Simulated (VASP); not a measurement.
## LaBi under changes of volume

One of the cells (36.076 Å³/atom); the others are scaled copies at fixed shape and fractional positions:

```xyz
2
Lattice="0.0000 3.3042 3.3042 3.3042 0.0000 3.3042 3.3042 3.3042 0.0000" Properties=species:S:1:pos:R:3 pbc="T T T"
Bi    3.3042    3.3042    3.3042
La    0.0000    0.0000    0.0000
```

* Program: VASP 6.6.1
* Functional: PBE
* Potentials or basis: VASP PAW PBE potentials, release 64 (Bi_d, La)
* Cutoff: 520 eV
* k mesh: 7 × 7 × 7
* Occupations: fermi-dirac, width 0.05 eV
* Spin: no spin polarisation

| volume (Å³/atom) | energy over the lowest point (meV/atom) | pressure (GPa) |
| --- | --- | --- |
| 33.246 | 64.43 | 6.2 |
| 33.954 | ? | ? |
| 34.661 | 22.39 | 3.4 |
| 36.076 | 2.76 | 1.1 |
| 36.783 | 0.00 | 0.1 |
| 37.490 | 1.32 | -0.8 |

Question: What does the run at 33.954 Å³/atom give?

Answer: Energy over the lowest point 40.31 meV/atom; pressure 4.7 GPa.

Worked out: A Birch-Murnaghan fit of order 3 (a polynomial in V^(-2/3)) to the other rows has its minimum at 36.90 Å³/atom with B0 = V·E''(V) = 47 GPa and B' = 4.4. It gives 40.29 meV/atom at 33.954 Å³/atom, against the run's 40.31, and -dE/dV = 4.7 GPa, against 4.7.

Energies are extrapolated to zero smearing.

Timing: 6 timed runs behind this (PBE equation of state; inputs of 2 atoms) took 31 to 38 s of wall time each (median 35 s), on one MPI rank of Intel Xeon Platinum 8488C (Sapphire Rapids). Launch command: `mpirun -np 1 vasp_std > vasp.out`. The hosts were shared with other jobs, which can slow a run.
